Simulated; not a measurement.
BaZn2As2:

```
Ba As Zn
1.0
    -2.05379    2.05379    6.81097
     2.05379   -2.05379    6.81097
     2.05379    2.05379   -6.81097
Ba As Zn
1 2 2
Direct
  0.00000 0.00000 0.00000
  0.36139 0.36139 0.00000
  0.63861 0.63861 0.00000
  0.25000 0.75000 0.50000
  0.75000 0.25000 0.50000
```

The cell is a database's computed one.

```yaml
Program: an electronic-structure code
Task: relaxation of cell and atoms
Functional: PBE
Dispersion: D4
Potentials_or_basis: built-in PAW
Cutoff: "420 eV (not typed: the program's choice for these potentials)"
k_mesh: 9 × 9 × 9
Occupations: fermi-dirac, width 0.05 eV
Spin: no spin polarisation
```

At the start: volume 22.98 Å³/atom.

How do energy, volume and symmetry change on relaxing?

It ends after 4 steps and the volume is 22.52 Å³/atom (-2.0 %); space group I4/mmm (No. 139, to 0.05 Å).

The path:
| step | energy change (eV) | largest force (eV/Å) | volume (Å³) |
| --- | --- | --- | --- |
| 1 | 0.0000 | 0.3433 | 114.92 |
| 2 | -0.0196 | 0.1274 | 111.48 |
| 3 | -0.0229 | 0.0031 | 112.58 |
| 4 | -0.0222 | 0.0032 | 112.58 |

Final structure:
```
Ba As Zn
1.0
    -2.04767    2.04767    6.71218
     2.04767   -2.04767    6.71218
     2.04767    2.04767   -6.71218
Ba As Zn
1 2 2
Direct
  0.00000 0.00000 0.00000
  0.36519 0.36519 0.00000
  0.63481 0.63481 0.00000
  0.25000 0.75000 0.50000
  0.75000 0.25000 0.50000
```

Caveat: the plane-wave basis is chosen anew once the cell has moved, so the energies of steps on either side of that aren't comparable; pairwise dispersion overbinds metals, which lowers pressure and volume.

The PBE+D4 cell relaxation behind this (5 atoms in its input) took 32 s (wall time) on 2 threads of Intel Xeon Platinum 8488C (Sapphire Rapids), with a peak memory of 0.7 GiB. Launch command: `dft run input.yaml --threads 2 --pin off --max-ram 5632MiB --backend cpu --events-out ev --progress --plain --runs-dir out`. The host was shared, so the time is rough. The program was a development build.
